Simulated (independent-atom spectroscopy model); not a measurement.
**CdBiClO₂: microprobe k-ratios**

Material: CdBiClO₂, density 6.925 g/cm³ (from a cell in the Crystallography Open Database). Simulated microprobe data: single-scattering Monte Carlo (8000 tracks, Dirac elastic cross sections, Joy-Luo stopping), k-ratios against notional pure-element standards, absorption on the way out, no fluorescence or Coster-Kronig feeding. H to Be give no line. Absorption of lines under 1 keV comes from tables that are poor there, so their k-ratios are uncertain by tens of per cent; lines near an edge of the matrix are ill-defined too.

Beam 20 keV at normal incidence, take-off angle 40°.

```tsv
line	mass share (%)	k-ratio	k / mass fraction	escaping fraction	mean depth (nm)
Cd Lα	28.9	0.218	0.75	0.62	390
Bi Mα	53.7	0.500	0.93	0.72	410
Cl Kα	9.1	0.0731	0.80	0.62	400
O Kα	8.2	0.0182	0.22	0.09	450
```

Run: 0.84 s of CPU time on 1 thread of Intel(R) Xeon(R) Processor @ 2.60GHz (shared host), peak memory 0.87 GiB. The time includes the standards where they had not yet been cached.
